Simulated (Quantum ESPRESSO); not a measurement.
CrBr2:

```
Br Cr
1.0
     3.74467   -1.83106    0.00000
     3.74467    1.83106    0.00000
    -0.72685    0.00000    6.46595
Br Cr
2 1
Direct
  0.35423 0.35423 0.76677
  0.64577 0.64577 0.23323
  0.00000 0.00000 0.00000
```

The cell is a database's computed one.

| Quantity | Value |
| --- | --- |
| Program | Quantum ESPRESSO 7.5 |
| Task | single point |
| Functional | PBEsol |
| Potentials or basis | GBRV 1.5 PBEsol |
| Cutoff | 612 eV |
| Density cutoff | 4898 eV |
| k mesh | 8 × 8 × 4 |
| Occupations | fermi-dirac, width 0.05 eV |
| Spin | collinear spin, ferromagnetic start |
| Starting moments | [0.0, 0.0, 3.0] μB |

On this cell: pressure -2.3 GPa; largest force 0.382 eV/Å; net moment 4.00 μB per cell; site moments Br -0.02; Cr +3.51 μB; band gap on the k mesh 0.39 eV, indirect (least direct gap 0.60 eV).

The same run follows on a disturbed copy (atoms moved at random, drawn with an rms of 0.05 Å):

```
Br Cr
1.0
     3.74467   -1.83106    0.00000
     3.74467    1.83106    0.00000
    -0.72685    0.00000    6.46595
Br Cr
2 1
Direct
  0.34739 0.34846 0.76629
  0.66592 0.64350 0.23111
  0.00809 0.98737 0.99703
```

**Question.** What does the disturbed cell give?

**Answer.** The energy moves by +6.1 meV/atom; pressure -2.7 GPa; largest force 0.580 eV/Å; net moment 4.00 μB per cell; site moments Br -0.02, -0.03; Cr +3.50 μB; band gap on the k mesh 0.33 eV, indirect (least direct gap 0.50 eV).

Forces on the atoms (eV/Å):
```
Br   0.147 -0.150  0.370
Br  -0.240  0.018 -0.528
Cr   0.093  0.132  0.159
```

Stress tensor (GPa, compression positive):
```
-2.28  0.22 -1.04
 0.22 -3.35  0.44
-1.04  0.44 -2.51
```

Caveats: this functional lacks dispersion, which binds the layers, so the pressure and a relaxed spacing across them are unreliable (some runs).

A k mesh can miss the band edges.

Cost: of two timed runs behind this (PBEsol single point; inputs of 3 atoms), the shorter needed 2.9 min of wall time and the longer 4.1 min, on 2 MPI ranks of Arm Neoverse V2 or Intel Xeon Platinum 8259CL (Skylake/Cascade Lake). Launch command of the longer: `OMP_NUM_THREADS=1 mpirun -n 2 pw.x -nk 2 -in pw.in > pw.out`. The hosts were shared with other jobs.
